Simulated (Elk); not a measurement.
Sn: levels along high-symmetry lines

```
CELL_PARAMETERS angstrom
0.00000 2.39171 2.39171
2.39171 0.00000 2.39171
2.39171 2.39171 0.00000
ATOMIC_POSITIONS crystal
Sn 0.00000 0.00000 0.00000
```

Structure from Materials Project entry mp-1022725 (possibly hypothetical), not relaxed further.

No spin–orbit coupling, which matters for the heavy atoms here.

Computed with Elk 11.2.3 with local patches, DFT, PBE, all-electron APW+lo, Dirac cores, scalar-relativistic bands.

Settings: a Γ-centred 12×12×12 k mesh, Fermi–Dirac smearing of 0.0544 eV, R·Kmax = 8 on the mean sphere radius, lmax = 10, no spin polarisation; no run of a second program bears this one out, and levels, gaps and moments can depend on Elk's basis and start.

Points in fractions of the reciprocal vectors of this cell: Γ (0, 0, 0), X (0.5, 0, 0.5), U (0.625, 0.25, 0.625), K (0.375, 0.375, 0.75), L (0.5, 0.5, 0.5), W (0.5, 0.25, 0.75). The path joins them by straight lines in the order Γ–X–U–K–Γ–L–W–X; legs that retrace an earlier one aren't tabulated. Energies are in eV from the Fermi level.

Task: Is there a gap?

Result: none: bands cross the Fermi level, a metal.

Task: List the levels between -5 and 5 eV at the symmetry points.

Result: 
Γ: none in this range
X: -4.87, -3.58, 2.08 (×2)
U: -4.87, -2.63, -1.61, 2.99
K: -4.87, -2.63, -1.61, 2.99
L: -4.58
W: -4.52, -1.72 (×2), -0.16

Timing: the Elk run behind this took 42 s (wall time) on one thread (processor not recorded). Launch command: `OMP_NUM_THREADS=1 elk`.
